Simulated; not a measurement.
Runs of the program on EuNiGe3. The structure is tetragonal, space group I4mm (No. 107). Conventional cell: a = 4.332 Å, b = 4.332 Å, c = 9.813 Å, α = 90.00°, β = 90.00°, γ = 90.00°. Eu (site symmetry 4mm) is surrounded by 12 Ge at 3.17 to 3.30 Å and 5 Ni at 3.38 to 3.42 Å. Ge (site symmetry 4mm) has 1 Ni at 2.33 Å as nearest neighbours. Ge (site symmetry 2mm) has 2 Ni at 2.37 Å and 2 Ge at 2.70 Å as nearest neighbours. Ni (site symmetry 4mm) has 5 Ge at 2.33 to 2.37 Å as nearest neighbours. The cell is a database's computed one.

```tsv
task	level	cell	cutoff (eV)	smearing	points for each segment of the path	gap on the mesh (eV)	pressure (GPa)	moment (μB)	relaxed volume (Å³/atom)	largest force (eV/Å)
single point	PBE	as given	420	gaussian 0.015 eV	-	none	1.8	6.78	-	0.12
single point	PBE	as given	420	gaussian 0.012 eV	-	none	1.8	6.78	-	0.12
relaxation of cell and atoms	BLYP	relaxed	420	fermi-dirac 0.05 eV	-	-	0.0	6.78	20.22	-
band structure	r2SCAN	as given	500	fermi-dirac 0.05 eV	14	none	-0.2	6.80	-	(b)
relaxation of cell and atoms	BLYP+D3(BJ)	relaxed	420	fermi-dirac 0.05 eV	-	none	0.0	6.76	(a)	0.01
relaxation of cell and atoms	revPBE+D4	relaxed	420	fermi-dirac 0.05 eV	-	none	0.0	6.76	18.20	-
band structure	BLYP	as given	420	fermi-dirac 0.05 eV	14	none	7.6	6.76	-	0.15
relaxation of cell and atoms	BLYP+D4	relaxed	420	fermi-dirac 0.05 eV	-	-	0.0	6.76	18.88	-
```

Alike in all rows: potentials or basis built-in PAW; spin collinear, ferromagnetic start; k mesh 9 × 9 × 9.

Q: Estimate the missing entries.

A: (a) 18.36; (b) 0.07.

Caveats: spin-orbit coupling is left out, which moves the levels of the heavy elements; without U or exact exchange the f levels are misplaced, which can close gaps and shift moments and volumes; the PAW data sets come from PBE, with cores solved anew for the run's functional, which leaves a small shift of forces and pressure (some runs); the plane-wave basis is chosen anew once the cell has moved, so the energies of steps on either side of that aren't comparable (some runs); pairwise dispersion overbinds metals, which lowers pressure and volume (some runs); the magnetic or orbital state may not be the lowest (some runs).

A k mesh can miss the band edges, and the runs leave out spin-orbit coupling on Eu, Ge.

A gap of «none» marks a metal or a gap under the smearing width.

Wall times with 5 atoms in the input: PBE single point (2 runs), 35 to 57 s each; BLYP+D3(BJ) cell relaxation, 1.7 min; BLYP band structure, 1.9 min; revPBE+D4 cell relaxation, 2.3 min; BLYP+D4 cell relaxation, 2.4 min; r2SCAN band structure, 3.4 min; BLYP cell relaxation, 4.4 min. They ran on 2 threads of Intel Xeon 6975P-C (Granite Rapids) or Intel Xeon Platinum 8488C (Sapphire Rapids). Launch command: `dft run input.yaml --threads 2 --pin off --max-ram 5632MiB --backend cpu --events-out ev --progress --plain --runs-dir out`. The times give a sense of scale, and aren't a controlled comparison. The hosts were shared, so the times are rough. The program was a development build.
